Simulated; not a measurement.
# From the elastic tensor of ScB₂ at 10 GPa (stress–strain coefficients) to moduli and sound speeds

These are results of an electronic-structure code, DFT PBEsol, scalar-relativistic, plane waves, PAW, not measurements. Cutoff 420 eV, 18×18×12 k-points (Γ-centred), Fermi-Dirac smearing of 0.15 eV. No spin polarisation.

It takes space group P6/mmm (No. 191, hexagonal). Conventional cell: a = 3.082 Å, b = 3.082 Å, c = 3.424 Å, α = 90.00°, β = 90.00°, γ = 120.00°. Sc (site symmetry 6/mmm) is surrounded by 12 B at 2.47 Å. Around B (site symmetry -6m2) lie 3 B at 1.78 Å.

In a metal, frequencies and elastic constants depend on the k mesh and the smearing, soft modes and shear constants most. Other phases may be more stable at this pressure.

Relaxed-ion constants (GPa, on the Cartesian axes of the calculation):
```
578.4  69.6 102.8   0.0   0.0   0.0
 69.6 578.4 102.8   0.0   0.0   0.0
102.8 102.8 436.1   0.0   0.0   0.0
  0.0   0.0   0.0 222.8   0.0   0.0
  0.0   0.0   0.0   0.0 222.8   0.0
  0.0   0.0   0.0   0.0   0.0 254.4
```

Density 3.924 g/cm³; 3 atoms in 28.17 Å³.

The values that follow are for a polycrystal of randomly turned grains, by Hill's mean where one number stands.

With S = C⁻¹: B_V = (C11+C22+C33+2(C12+C13+C23))/9, G_V = (C11+C22+C33−C12−C13−C23+3(C44+C55+C66))/15, 1/B_R = S11+S22+S33+2(S12+S13+S23), 15/G_R = 4(S11+S22+S33−S12−S13−S23)+3(S44+S55+S66); Hill is their mean. Then v_l = √((B+4G/3)/ρ), v_t = √(G/ρ), v_m = [(2/v_t³+1/v_l³)/3]^(−1/3) and Θ = (ħ/k_B)·v_m·(6π²n/V)^(1/3) for n atoms in the volume V; E = 9BG/(3B+G), ν = (3B−2G)/(2(3B+G)) and A^U = 5G_V/G_R + B_V/B_R − 6.

```json
{
  "Bulk modulus, Voigt / Reuss / Hill": "238.2 / 235.8 / 237.0 GPa",
  "Shear modulus, Voigt / Reuss / Hill": "227.9 / 224.2 / 226.0 GPa",
  "Young's modulus": "514 GPa",
  "Poisson ratio": "0.138",
  "Pugh ratio B/G": "1.05",
  "Universal anisotropy index": "0.09",
  "Longitudinal and transverse sound speeds": "11712 and 7589 m/s",
  "Debye temperature from the mean sound speed": "1175 K"
}
```

Cost: 1 run of about 3.7 core-minutes, on Arm Neoverse V2 (shared hosts).